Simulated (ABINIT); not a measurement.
# BaSi2 (P-3m1) in ABINIT: notebook, part 2 of 2

ABINIT 10.8.3 (patched build).

### Step 3. Single point, r2SCAN

Input file run.abi:

```
# Pseudopotentials
pp_dirpath "./"
pseudos "Ba.GGA_PBE-JTH.xml, Si.GGA_PBE-JTH.xml"

# Structure
acell 3*1.0 Angstrom
rprim
     4.0620253061     0.0000000000     0.0000000000
    -2.0310126531     3.5178171059     0.0000000000
     0.0000000000     0.0000000000     5.4091081100
ntypat 2
znucl 56 14
natom 3
typat 1 2 2
xred
     0.0000000000     0.0000000000     0.0000000000
     0.3333333333     0.6666666667     0.4357641500
     0.6666666667     0.3333333333     0.5642358500

# Plane-wave basis
ecut 18.0
pawecutdg 36.0

# k points
kptopt 1
ngkpt 3 3 2
nshiftk 1
shiftk 0.0 0.0 0.0

# Exchange and correlation
ixc -497498
usekden 1
pawxcdev 0

# Bands and occupations
nband 13
occopt 3
tsmear 0.00183747

# SCF cycle
nstep 100
tolvrs 1.0e-7

# Output
iomode 3
prtwf 0
prtden 0
prteig 0
prtebands 0
```

Potentials or basis: JTH PAW PBE v2.0.

Started as:

```
$ abinit run.abi > log 2>&1
```

run.abo:

```text
.Version 10.8.3 of ABINIT
 Symmetries : space group P-3 m 1 (#164); Bravais hP (primitive hexag.)
================================================================================
 Values of the parameters that define the memory need of the present run
     intxc =       0    ionmov =       0      iscf =      17    lmnmax =      18
     lnmax =       6     mgfft =      40  mpssoang =       3    mqgrid =    3001
     natom =       3  nloc_mem =       2    nspden =       1   nspinor =       1
    nsppol =       1      nsym =      12    n1xccc =       1    ntypat =       2
    occopt =       3   xclevel =       2
       mpw =        1914          nfft =       36000          nkpt =           6
 PAW method is used; the additional fine FFT grid is defined by:
   mgfftf=        60    nfftf =    121500
================================================================================
================================================================================

--------------------------------------------------------------------------------
------------- Echo of variables that govern the present computation ------------
--------------------------------------------------------------------------------
 -outvars: echo values of preprocessed input variables --------
            acell      1.8897261259E+00  1.8897261259E+00  1.8897261259E+00 Bohr
              amu      1.37327000E+02  2.80855000E+01
             ecut      1.80000000E+01 Hartree
              ixc     -497498
         kptrlatt        3    0    0      0    3    0      0    0    2
          kptrlen      2.04434658E+01
            natom           3
            nband          13
            ngfft          30      30      40
          ngfftdg          45      45      60
             nkpt           6
            nstep         100
             nsym          12
           ntypat           2
           occopt           3
        pawecutdg      3.60000000E+01 Hartree
         pawxcdev           0
           prtden           0
        prtebands           0
           prteig           0
          prtkden           1
            prtwf           0
            rprim      4.0620253061E+00  0.0000000000E+00  0.0000000000E+00
                      -2.0310126531E+00  3.5178171059E+00  0.0000000000E+00
                       0.0000000000E+00  0.0000000000E+00  5.4091081100E+00
          spgroup         164
           tolvrs      1.00000000E-07
           tsmear      1.83747000E-03 Hartree
            typat      1  2  2
          usekden           1
           useylm           1
           xangst      0.0000000000E+00  0.0000000000E+00  0.0000000000E+00
                      -3.3333545509E-11  2.3452114039E+00  2.3570953978E+00
                       2.0310126530E+00  1.1726057020E+00  3.0520127122E+00
            xcart      0.0000000000E+00  0.0000000000E+00  0.0000000000E+00
                      -6.2991271818E-11  4.4318072608E+00  4.4542647545E+00
                       3.8380576725E+00  2.2159036304E+00  5.7674681588E+00
             xred      0.0000000000E+00  0.0000000000E+00  0.0000000000E+00
                       3.3333333333E-01  6.6666666667E-01  4.3576415000E-01
                       6.6666666667E-01  3.3333333333E-01  5.6423585000E-01
            znucl       56.00000   14.00000

================================================================================

 chkinp: Checking input parameters for consistency.

================================================================================
== DATASET  1 ==================================================================

--- !DatasetInfo
iteration_state: {dtset: 1, }
dimensions: {natom: 3, nkpt: 6, mband: 13, nsppol: 1, nspinor: 1, nspden: 1, mpw: 1914, }
cutoff_energies: {ecut:  18.0, pawecutdg:  36.0, }
electrons: {nelect:   1.80000000E+01, charge:   0.00000000E+00, occopt:   3.00000000E+00, tsmear:   1.83747000E-03, }
[... 112 lines left out ...]
    1        2.31519          6.53214591
    2        1.90945          1.46825103
    3        1.90945          1.46825103

================================================================================

 ----iterations are completed or convergence reached----

 Mean square residual over all n,k,spin=   64.365E-10; max=  58.053E-09
 reduced coordinates (array xred) for    3 atoms
       0.000000000000      0.000000000000      0.000000000000
       0.333333333333      0.666666666667      0.435764150000
       0.666666666667      0.333333333333      0.564235850000
 rms dE/dt=  4.9790E-02; max dE/dt=  1.0562E-01; dE/dt below (all hartree)
    1       0.000000000000      0.000000000000      0.000000000000
    2       0.000000000000      0.000000000000     -0.105621113893
    3      -0.000000000000      0.000000000000      0.105621113893

 cartesian coordinates (angstrom) at end:
    1      0.00000000000000     0.00000000000000     0.00000000000000
    2     -0.00000000003333     2.34521140393333     2.35709539781226
    3      2.03101265303333     1.17260570196667     3.05201271218774

 cartesian forces (hartree/bohr) at end:
    1     -0.00000000000000     0.00000000000000    -0.00000000000000
    2     -0.00000000000000    -0.00000000000000     0.01033299488345
    3      0.00000000000000     0.00000000000000    -0.01033299488345
 frms,max,avg= 4.8710205E-03 1.0332995E-02   0.000E+00  0.000E+00  0.000E+00 h/b

 cartesian forces (eV/Angstrom) at end:
    1     -0.00000000000000     0.00000000000000    -0.00000000000000
    2     -0.00000000000000    -0.00000000000000     0.53134396048953
    3      0.00000000000000     0.00000000000000    -0.53134396048953
 frms,max,avg= 2.5047795E-01 5.3134396E-01   0.000E+00  0.000E+00  0.000E+00 e/A
 length scales=  1.889726125908  1.889726125908  1.889726125908 bohr
              =  1.000000000000  1.000000000000  1.000000000000 angstroms
 Fermi (or HOMO) energy (hartree) =   0.20078   Average Vxc (hartree)=  -0.37526
 Eigenvalues (hartree) for nkpt=   6  k points:
 kpt#   1, nband= 13, wtk=  0.05556, kpt=  0.0000  0.0000  0.0000 (reduced coord)
  -0.87876   -0.32947   -0.30790   -0.30790   -0.23364    0.06607    0.11961    0.11961
   0.14589    0.20622    0.27075    0.27075    0.31437
      occupation numbers for kpt#   1
   2.00000    2.00000    2.00000    2.00000    2.00000    2.00000    2.00000    2.00000
   2.00000    0.09854    0.00000    0.00000    0.00000
 prteigrs : prtvol=0 or 1, do not print more k-points.

--- !EnergyTerms
iteration_state     : {dtset: 1, }
comment             : Components of total free energy in Hartree
kinetic             :  1.19834664047121E+01
hartree             :  3.27102946784261E+00
xc                  : -1.40119636263225E+01
Ewald energy        : -3.11290349405686E+01
psp_core            :  2.45535913650301E+00
local_psp           : -1.05472942269845E+01
PAW spherical_terms :  3.32487722805016E+01
internal            : -4.72966550431630E+00
'-kT*entropy'       : -5.86229990258224E-04
total_energy        : -4.73025173430656E+00
total_energy_eV     : -1.28716706982937E+02
...

--- !EnergyTermsDC
iteration_state     : {dtset: 1, }
comment             : '"Double-counting" decomposition of free energy'
band_energy         : -3.53103299636801E+00
Ewald energy        : -3.11290349405686E+01
psp_core            :  2.45535913650301E+00
xc_dc               : -4.96614430173637E+00
PAW spherical_terms :  3.24412798749112E+01
internal            : -4.72957322725868E+00
'-kT*entropy'       : -5.86229990258224E-04
total_energy_dc     : -4.73015945724893E+00
total_energy_dc_eV  : -1.28714195996281E+02
...

--- !EnergyTermsWithPAWCore
iteration_state     : {dtset: 1, }
comment             : 'Components of total free energy, including PAW core contributions'
Total energy        : -8.71653778663597E+03
Total energy DC     : -8.71653769435891E+03
Total energy (eV)   : -2.37189076439840E+05
Total energy DC (eV): -2.37189073928853E+05
...

 Cartesian components of stress tensor (hartree/bohr^3)
  sigma(1 1)= -1.35506501E-05  sigma(3 2)=  0.00000000E+00
  sigma(2 2)= -1.35506501E-05  sigma(3 1)=  0.00000000E+00
  sigma(3 3)=  9.69339324E-05  sigma(2 1)=  6.67151404E-14

-Cartesian components of stress tensor (GPa)         [Pressure= -6.8485E-01 GPa]
- sigma(1 1)= -3.98673890E-01  sigma(3 2)=  0.00000000E+00
- sigma(2 2)= -3.98673890E-01  sigma(3 1)=  0.00000000E+00
- sigma(3 3)=  2.85189475E+00  sigma(2 1)=  1.96282720E-09

== END DATASET(S) ==============================================================
================================================================================

 -outvars: echo values of variables after computation  --------
            acell      1.8897261259E+00  1.8897261259E+00  1.8897261259E+00 Bohr
           etotal     -4.7301594572E+00
            fcart     -5.9866842028E-27  1.0369241208E-26 -0.0000000000E+00
                      -2.3946736811E-26 -4.1476964833E-26  1.0332994883E-02
                       2.9933421014E-26  3.1107723625E-26 -1.0332994883E-02
            rprim      4.0620253061E+00  0.0000000000E+00  0.0000000000E+00
                      -2.0310126531E+00  3.5178171059E+00  0.0000000000E+00
                       0.0000000000E+00  0.0000000000E+00  5.4091081100E+00
           strten     -1.3550650086E-05 -1.3550650092E-05  9.6933932420E-05
                       0.0000000000E+00  0.0000000000E+00  6.6715140442E-14
           xangst      0.0000000000E+00  0.0000000000E+00  0.0000000000E+00
                      -3.3333545509E-11  2.3452114039E+00  2.3570953978E+00
                       2.0310126530E+00  1.1726057020E+00  3.0520127122E+00
             xred      0.0000000000E+00  0.0000000000E+00  0.0000000000E+00
                       3.3333333333E-01  6.6666666667E-01  4.3576415000E-01
                       6.6666666667E-01  3.3333333333E-01  5.6423585000E-01
 Calculation completed.
```

What came out:

```
Free energy                                           : -128.7142 eV
Pressure                                              : -0.7 GPa
Largest force                                         : 0.531 eV/Å
Band gap on the k mesh                                : none (metal or under the smearing width)
Valence electrons inside the program's atomic spheres : Ba 6.53; Si 1.47
```

Forces in eV/Å, atoms in the order of the input:
```
Ba   0.000  0.000  0.000
Si   0.000  0.000  0.531
Si   0.000  0.000 -0.531
```

Caveat: the k mesh is coarse (spacing up to 0.60 Å⁻¹), so the values aren't converged; this set's barium file shifts pressures by 1.5 GPa and gaps by 0.1 eV against other sets; totals of a meta-GGA on PAW files have another zero than those of a GGA; the PAW data sets were made with another functional, which shifts forces and pressure a little. The run has no spin-orbit coupling, so splittings on Ba are missing.

### Step 4. Single point, LDA

Input file run.abi:

```
# Pseudopotentials
pp_dirpath "./"
pseudos "Ba.LDA_PW-JTH.xml, Si.LDA_PW-JTH.xml"

# Structure
acell 7.6761153398 7.6761153399 10.2217329064
rprim
     1.0000000000     0.0000000000     0.0000000000
    -0.5000000000     0.8660254038     0.0000000000
     0.0000000000     0.0000000000     1.0000000000
ntypat 2
znucl 56 14
natom 3
typat 1 2 2
xred
     0.0000000000     0.0000000000     0.0000000000
     0.3333333333     0.6666666667     0.4357641500
     0.6666666667     0.3333333333     0.5642358500

# Plane-wave basis
ecut 15.0
pawecutdg 30.0

# k points
kptopt 1
ngkpt 5 5 3
nshiftk 1
shiftk 0.0 0.0 0.0

# Exchange and correlation
ixc 7

# Bands and occupations
nband 13
occopt 3
tsmear 0.05 eV

# SCF cycle
nstep 100
tolvrs 1.0e-9

# Output
iomode 3
prtwf 0
prtden 0
prteig 0
prtebands 0
enunit 2
```

Potentials or basis: JTH PAW LDA v2.0.

Started as:

```
$ abinit run.abi > log 2>&1
```

Results (log left out):

```yaml
Free_energy: -926.9610 eV
Pressure: -3.3 GPa
Largest_force: 0.203 eV/Å
Band_gap_on_the_k_mesh: none (metal or under the smearing width)
Valence_electrons_inside_the_program's_atomic_spheres: Ba 6.50; Si 1.50
```

Forces in eV/Å, atoms in the order of the input:
```
Ba   0.000  0.000  0.000
Si   0.000  0.000  0.203
Si   0.000  0.000 -0.203
```

Stress tensor (GPa, compression positive):
```
-2.49  0.00  0.00
 0.00 -2.49  0.00
 0.00  0.00 -4.77
```

Levels at points of the mesh, in eV from the Fermi level:
```
           k point  band 6  band 7  band 8  band 9  band 10  band 11  band 12  band 13
(0.00, 0.00, 0.00)   -3.10   -1.76   -1.76   -1.37     0.21     2.08     2.08     3.11
```

Caveat: the k mesh is coarse (spacing up to 0.39 Å⁻¹), so the values aren't converged; this set's barium file shifts pressures by 1.5 GPa and gaps by 0.1 eV against other sets. The run has no spin-orbit coupling, so splittings on Ba are missing.

### Step 5. Single point, PBE

Changes to run.abi since step 4:

```diff
@@ -1,6 +1,4 @@
-# Pseudopotentials
 pp_dirpath "./"
-pseudos "Ba.LDA_PW-JTH.xml, Si.LDA_PW-JTH.xml"
+pseudos "Ba.GGA_PBE-JTH.xml, Si.GGA_PBE-JTH.xml"
 
-# Structure
 acell 7.6761153398 7.6761153399 10.2217329064
@@ -19,3 +17,2 @@
 
-# Plane-wave basis
 ecut 15.0
@@ -23,5 +20,4 @@
 
-# k points
 kptopt 1
-ngkpt 5 5 3
+ngkpt 3 3 2
 nshiftk 1
@@ -29,6 +25,4 @@
 
-# Exchange and correlation
-ixc 7
+ixc 11
 
-# Bands and occupations
 nband 13
@@ -37,3 +31,2 @@
 
-# SCF cycle
 nstep 100
@@ -41,3 +34,2 @@
 
-# Output
 iomode 3
```

Potentials or basis: JTH PAW PBE v2.0.

Started as:

```
$ abinit run.abi > log 2>&1
```

The run converged. Its results:

```yaml
Free_energy: -920.7312 eV
Pressure: -0.2 GPa
Largest_force: 0.572 eV/Å
Band_gap_on_the_k_mesh: none (metal or under the smearing width)
Valence_electrons_inside_the_program's_atomic_spheres: Ba 6.51; Si 1.48
```

Forces in eV/Å, atoms in the order of the input:
```
Ba   0.000  0.000  0.000
Si   0.000  0.000  0.572
Si   0.000  0.000 -0.572
```

Stress tensor (GPa, compression positive):
```
 1.40  0.00  0.00
 0.00  1.40  0.00
 0.00  0.00 -3.56
```

Levels at points of the mesh, in eV from the Fermi level:
```csv
k point,band 5,band 6,band 7,band 8,band 9,band 10,band 11,band 12,band 13
"(0.00, 0.00, 0.00)",-11.14,-3.38,-1.97,-1.97,-1.55,0.06,1.90,1.90,2.93
"(0.00, 0.00, 0.50)",-10.25,-5.05,-1.75,-1.75,0.06,0.69,0.69,0.81,1.74
```

Caveat: the k mesh is coarse (spacing up to 0.60 Å⁻¹), so the values aren't converged; this set's barium file shifts pressures by 1.5 GPa and gaps by 0.1 eV against other sets. The run has no spin-orbit coupling, so splittings on Ba are missing.

### Step 6. The runs side by side

```tsv
level	potentials or basis	k mesh	cutoff (eV)	fine-grid cutoff	gap on the mesh (eV)	pressure (GPa)	largest force (eV/Å)
r2SCAN	JTH PAW PBE v2.0	5 × 5 × 3	490	979.61 eV	none	-0.2	0.18
r2SCAN	JTH PAW PBE v2.0	3 × 3 × 2	490	979.61 eV	none	-0.7	0.53
LDA	JTH PAW LDA v2.0	5 × 5 × 3	408	816.342 eV	none	-3.3	0.20
PBE	JTH PAW PBE v2.0	3 × 3 × 2	408	816.342 eV	none	-0.2	0.57
```

Alike in all rows: task single point; no spin polarisation; cell as given; smearing fermi-dirac 0.05 eV; the mesh is coarse, so values aren't converged.

Caveats: all runs use coarse meshes; this set's barium file shifts pressures by 1.5 GPa and gaps by 0.1 eV against other sets; totals of a meta-GGA on PAW files have another zero than those of a GGA (some runs); the PAW data sets were made with another functional, which shifts forces and pressure a little (some runs).

Total energies depend on the potentials used, so only differences within one code and one set of settings carry meaning.
